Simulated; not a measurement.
**Calculated electric field gradients for Tl3CO3F**

The cell is a Materials Project structure (computed, not necessarily an observed phase), atoms as given.

```xyz
16
Lattice="7.6287 0.0000 0.0000 0.0000 6.2497 0.0000 -3.8101 0.0000 6.6282" Properties=species:S:1:pos:R:3 pbc="T T T"
Tl    0.3288    1.5624    3.8647
Tl   -0.3048    4.6873    1.6522
Tl    3.4897    4.6873    2.7635
Tl    4.1234    1.5624    4.9760
Tl    5.0618    1.5624    1.1030
Tl   -1.2433    4.6873    5.5252
C     1.8722    1.5624    1.1063
C     1.9463    4.6873    5.5219
O    -1.4209    1.5624    6.5365
O     0.5757    1.5624    1.2584
O     2.6506    1.5624    2.1531
O     5.2394    4.6873    0.0917
O     3.2428    4.6873    5.3698
O     1.1679    4.6873    4.4751
F    -1.9051    0.0000    3.3141
F    -1.9051    3.1249    3.3141
```

Atoms are numbered from 1 in the order listed; like atoms form one site, named after its first atom.

All values are calculated (DFT, PBE, plane waves and PAW, scalar-relativistic, 420 eV cutoff, Γ-centred 4×4×4 k-points, Fermi–Dirac smearing 0.02 eV), not measured.

V_zz is the principal component of the electric field gradient with the largest magnitude, η = (V_xx − V_yy)/V_zz and C_Q = eQV_zz/h.

¹⁷O: I = 5/2, Q = -25.58 mb. Q values from Pyykkö, Mol. Phys. 116, 1328 (2018).

| site | atoms (order as listed) | first shell | V_xx, V_yy, V_zz (10²¹ V/m²) | η | C_Q (MHz) |
| --- | --- | --- | --- | --- | --- |
| Tl1 | 1, 3 | 5 O at 2.62–3.29 Å, 2 F at 2.78 Å; also 1 C at 3.16 Å | 0.51, 13.78, -14.29 | 0.93 | – |
| Tl2 | 2, 4 | 5 O at 2.60–3.27 Å, 2 F at 2.79 Å; also 1 C at 3.17 Å | 1.59, 13.33, -14.92 | 0.79 | – |
| Tl5 | 5, 6 | 5 O at 2.63–3.29 Å, 2 F at 2.79 Å; also 1 C at 3.19 Å | 0.59, 12.92, -13.51 | 0.91 | – |
| C | 7, 8 | 3 O at 1.30–1.31 Å | -1.23, -1.24, 2.47 | 0.00 | – |
| O9 | 9, 10, 12, 13 | 1 C at 1.30 Å; also 5 Tl at 2.60–3.29 Å | -1.21, -9.69, 10.90 | 0.78 | -6.74 |
| O11 | 11, 14 | 1 C at 1.30 Å; also 5 Tl at 2.63–3.29 Å | -1.20, -9.69, 10.89 | 0.78 | -6.73 |
| F | 15, 16 | 6 Tl at 2.78–2.79 Å | 0.67, 0.79, -1.46 | 0.08 | – |

At C V_zz stands upright on the plane through its three neighbours (within 1°).

Tl, C, F have no stable isotope with a ground-state quadrupole moment in the table, so no C_Q is given.

The largest force is 0.3 eV/Å, so the atoms aren't at the calculated equilibrium and relaxing them would move these values. Spin–orbit coupling is left out, which by the program's warning shifts gradients at and beside heavy atoms such as Tl by some per cent, and by up to a factor of two.

Hardware: 1 thread of Intel Xeon Platinum 8259CL CPU @ 2.50GHz (Skylake/Cascade Lake) (x86_64; 36 cores open to the job, memory cap 2.5 GiB, no GPU), a shared host with a load of 0.5 a core. Wall time 63 s, CPU time 63 s, peak memory 1.1 GiB.
